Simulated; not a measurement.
## Relaxation of ZrS

These are results of DFT r2SCAN, scalar-relativistic, plane waves, PAW, not measurements. Settings: 500 eV cutoff, 16×16×16 k-mesh, Gaussian smearing of 0.10 eV, no spin polarisation.

What was changed: relaxed at 60 GPa.

Other phases may be more stable at this pressure.

Input:

```yaml
crystal:
  lattice:
    - [0.0, 2.4169619995, 2.4169619995]
    - [2.4169619995, 0.0, 2.4169619995]
    - [2.4169619995, 2.4169619995, 0.0]
  atoms:
    - { symbol: Zr, position: [0.0, 0.0, 0.0] }
    - { symbol: S, position: [0.5, 0.5, 0.5] }
basis:
  ecutwfc: 500
kpoints:
  mp_grid: { grid: [16, 16, 16] }
hamiltonian:
  xc: r2scan
scf:
  occupations: { method: gaussian, width: 0.1 }
output:
  forces: true
  stress: true
  eigenvalues: true
relax:
  adjacent_minimum: "off"
  f_tol: 0.008
  max_steps: 50
  cell: { stress_tol: 0.08, p_target: 60.0 }
```

F is the free energy. Steps run on the plane waves of an earlier cell, but the last one, and at times one on the way, on a freshly chosen basis, so a repeated geometry can differ a little in energy. The relaxation lowers the enthalpy F + PV at the target pressure, so F itself can rise.

Steps:

```
step F − F(1) (eV) largest force component (eV/Å) V (Å³/atom) P (GPa)
   1         0.0000                           0.000       14.119    54.13
   2         0.2956                           0.000       13.719    64.65
   3         0.1606                           0.000       13.893    59.91
   4         0.1631                           0.000       13.890    60.00
   5         0.1633                           0.000       13.890    60.00
```

Relaxed structure:

```xyz
2
Lattice="0.0000 2.4038 2.4038 2.4038 0.0000 2.4038 2.4038 2.4038 0.0000" Properties=species:S:1:pos:R:3 pbc="T T T"
Zr    0.0000    0.0000    0.0000
S     2.4038    2.4038    2.4038
```

Symmetry: Fm-3m, No. 225, cubic system. The conventional cell has a = 4.808 Å, b = 4.808 Å, c = 4.808 Å, α = 90.00°, β = 90.00°, γ = 90.00°. Zr (site symmetry m-3m) has 6 S at 2.40 Å as nearest neighbours. S (site symmetry m-3m) is surrounded by 6 Zr at 2.40 Å.

The run converged. The run took of the order of 40 core-seconds.